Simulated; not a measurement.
## Mg3Sb2: single point with PBEsol

Mg3Sb2:

```xyz
5
Lattice="4.5820 0.0000 0.0000 -2.2910 3.9681 0.0000 0.0000 0.0000 7.2440" Properties=species:S:1:pos:R:3 pbc="T T T"
Sb    2.3316    1.3566    5.5101
Sb    0.0094    2.6437    1.7247
Mg   -0.0453    0.0493    0.0083
Mg    2.2829    1.2982    2.6721
Mg   -0.0477    2.6782    4.5780
```

The cell isn't the ideal one: atoms moved at random, drawn with an rms of 0.05 Å.

```
Program             : unnamed code
Task                : single point
Functional          : PBEsol
Potentials or basis : all-electron LAPW, scalar-relativistic
Cutoff              : 215 eV (chosen from the basis error)
Basis error allowed : 0.001 eV/atom
k mesh              : 7 × 7 × 4
Occupations         : fermi-dirac, width 0.05 eV
Spin                : no spin polarisation
```

* Pressure: -0.2 GPa
* Largest force: 0.739 eV/Å
* Band gap on the k mesh: 0.39 eV, indirect (least direct gap 1.14 eV)
* Loewdin charges: Sb -1.69; Mg +1.33, +1.29 e

Forces on the atoms (eV/Å):
```
Sb  -0.354 -0.055  0.646
Sb  -0.070 -0.048 -0.577
Mg   0.033 -0.035 -0.013
Mg   0.044  0.135 -0.170
Mg   0.347  0.004  0.114
```

Stress tensor (GPa, compression positive):
```
-0.55  0.43 -0.30
 0.43 -0.33 -0.04
-0.30 -0.04  0.23
```

Levels at points of the mesh, in eV from the valence-band top:
```
            k point  band 35  band 36  band 37  band 38  band 39  band 40  band 41  band 42
 (0.00, 0.00, 0.00)    -0.98    -0.34    -0.27     0.00     1.14     1.36     3.13     3.21
(0.00, 0.00, -0.50)    -0.81    -0.74    -0.60    -0.54     1.85     1.97     2.87     2.91
```

Run time: 55 s on 4 threads of Arm Neoverse V1, on a shared host, peak memory 0.89 GiB.

Caveat: the atomic charges don't sum to the cell's charge; spin-orbit coupling is left out, which moves the levels of the heavy elements; an odd mesh through Γ misses points on the zone boundary, where band edges often lie.
